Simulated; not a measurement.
**CsGeBr3: what symmetry allows forces and stress to be**

```
Cs Ge Br
1.0
     3.91292    2.25912    3.48771
    -3.91292    2.25912    3.48771
     0.00000   -4.51825    3.48771
Cs Ge Br
1 1 3
Direct
  0.96758 0.96758 0.96758
  0.50310 0.50310 0.50310
  0.04004 0.52861 0.47867
  0.52861 0.47867 0.04004
  0.47867 0.04004 0.52861
```

Level of theory: DFT PBE, scalar-relativistic, plane waves, PAW.

Plane waves to 420 eV, a k mesh through Γ of 6×6×6 on the computed 5-atom cell and Gaussian smearing (0.02 eV); no spin polarisation.

This distorted cell has space group R3, with 3 operations.

Question: Without a calculation: in which directions can each atom feel a force?

Answer: A force must be left unchanged by every operation that keeps its atom in place, so it lies in the space that those operations leave fixed. Atoms that the group maps onto each other feel forces of one size.
| atom | site symmetry | operations at the site | equivalent to atom | allowed force (Cartesian) |
| --- | --- | --- | --- | --- |
| Cs1 | 3. | 3 | 1 | along (0.00, 0.00, 1.00) |
| Ge2 | 3. | 3 | 2 | along (0.00, 0.00, 1.00) |
| Br3 | 1 | 1 | 3 | any direction |
| Br4 | 1 | 1 | 3 | any direction |
| Br5 | 1 | 1 | 3 | any direction |

That leaves 5 independent force components of 15, tied by 1 condition that the forces sum to zero, so 4 remain. A relaxation in this cell that keeps the symmetry moves the atoms in these directions alone.

Question: And the stress tensor?

Answer: It must be invariant under the point group, which leaves 2 independent components: yz, xz, xy vanish; xx = yy.

Question: Do the computed values obey this?

Answer: Yes. Forces (eV/Å):
```
Cs1  0.000  0.000  0.066
Ge2  0.000  0.000 -0.622
Br3 -0.062 -0.136  0.185
Br4 -0.087  0.121  0.185
Br5  0.148  0.014  0.185
```

Stress (GPa, compression positive, xx yy zz yz xz xy): 0.55 0.55 -0.97 0.00 0.00 0.00. The program imposes the same operations on density, forces and stress, so this confirms the analysis and is no independent test of the calculation.

Cost: the PBE single point behind this (5 atoms in its input) took 15 s of wall time on one thread (processor not recorded). The program was a development build.
